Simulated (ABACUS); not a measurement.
**HgS: equation of state with LDA**

HgS:

```
Hg S
1.0
     0.00000    2.79076    2.79076
     2.79076    0.00000    2.79076
     2.79076    2.79076    0.00000
Hg S
1 1
Cartesian
  0.0000 0.0000 0.0000
  2.7908 2.7908 2.7908
```

Measurements of this composition are mostly on another form, of space group No. 152.

```json
{
  "Program": "ABACUS 3.10.1",
  "Task": "equation of state",
  "Functional": "LDA",
  "Potentials or basis": "GBRV ultrasoft 1.5 LDA",
  "Cutoff": "544 eV",
  "Density cutoff": "4354 eV",
  "Basis": "plane waves",
  "k mesh": "6 × 6 × 6",
  "Occupations": "fermi-dirac, width 0.05 eV",
  "Spin": "no spin polarisation"
}
```

* Equilibrium volume: 19.71 Å³/atom (rough: see the caveat)
* Bulk modulus: 89 GPa (rough)

Energy against volume, from the lowest point:
```
volume (Å³/atom)  energy (meV/atom)
          20.431               0.00
          21.301              23.82
          22.170              60.80
          23.040             107.78
```

All runs of the series together: 97 s on 4 threads of Intel(R) Xeon(R) Platinum 8259CL CPU @ 2.50GHz (Skylake/Cascade Lake), with other jobs on the host.

Caveat: the minimum lies near or beyond the end of the volumes run. The run has no spin-orbit coupling, so splittings on Hg are missing.
